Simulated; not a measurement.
EuAl2Ge2:

```xyz
5
Lattice="4.2140 0.0000 0.0000 -2.1070 3.6494 0.0000 0.0000 0.0000 7.3200" Properties=species:S:1:pos:R:3 pbc="T T T"
Eu    0.0000    0.0000    0.0000
Ge    2.1070    1.2165    5.3553
Ge    0.0000    2.4330    1.9647
Al    2.1070    1.2165    2.6476
Al    0.0000    2.4330    4.6724
```

Base run:

```yaml
Program: an electronic-structure code
Functional: LDA
Potentials_or_basis: built-in PAW
Cutoff: 420 eV
Density_cutoff: 1680 eV
k_mesh: 5 × 5 × 3
Occupations: fermi-dirac, width 0.05 eV
Spin: non-collinear spin, ferromagnetic start, spin-orbit coupling
Starting_moments: "[[4.041, 4.041, 4.041], [0.0, 0.0, 0.0], [0.0, 0.0, 0.0], [0.0, 0.0, 0.0], [0.0, 0.0, 0.0]] μB"
```

Its results: band gap on the k mesh none (metal or under the smearing width); pressure -4.5 GPa; net moment 6.85 μB per cell; largest force 0.261 eV/Å.

Task: The run is repeated on the same cell with these changes: functional from LDA to PBEsol. What comes out?

Result: Band gap on the k mesh none (metal or under the smearing width); pressure -2.7 GPa; net moment 6.87 μB per cell; largest force 0.301 eV/Å.

PBEsol binds less tightly than LDA, so the same cell stands under more pressure.

Caveats: without U or exact exchange the f levels are misplaced, which can close gaps and shift moments and volumes; the PAW data sets come from PBE, with cores solved anew for the run's functional, which leaves a small shift of forces and pressure.

Not every run made on this cell is shown here.

Wall times with 5 atoms in the input: PBEsol band structure with spin-orbit coupling, 4.4 min on 2 threads of Intel Xeon Platinum 8488C (Sapphire Rapids); LDA band structure with spin-orbit coupling, 5.2 min on 2 threads of Intel Xeon Platinum 8259CL (Skylake/Cascade Lake). The times give a sense of scale, and aren't a controlled comparison. The hosts were shared with other jobs. The program was a development build.
